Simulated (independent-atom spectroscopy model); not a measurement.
Simulated microprobe data: single-scattering Monte Carlo (8000 tracks, Dirac elastic cross sections, Joy-Luo stopping), k-ratios against notional pure-element standards, absorption on the way out, no fluorescence or Coster-Kronig feeding. H to Be give no line.

Question: At 10 keV and take-off angle 40° a compound of density 18.887 g/cm³ gives the k-ratios Nb Lα 0.131, Ir Mα 0.836. It holds only these elements. What is its simplest formula?

Answer: The composition follows by iterating the matrix correction: NbIr₃, with mass fractions Nb 13.9 %, Ir 86.1 %. The matrix corrections, mass fraction over k-ratio, are Nb 1.06, Ir 1.03; the escaping fractions of the generated X-rays are Nb 0.74, Ir 0.86.

Run: 0.34 s of CPU time on 1 thread of Intel(R) Xeon(R) Processor @ 2.60GHz (shared host), peak memory 0.87 GiB. The time includes the standards where they had not yet been cached.
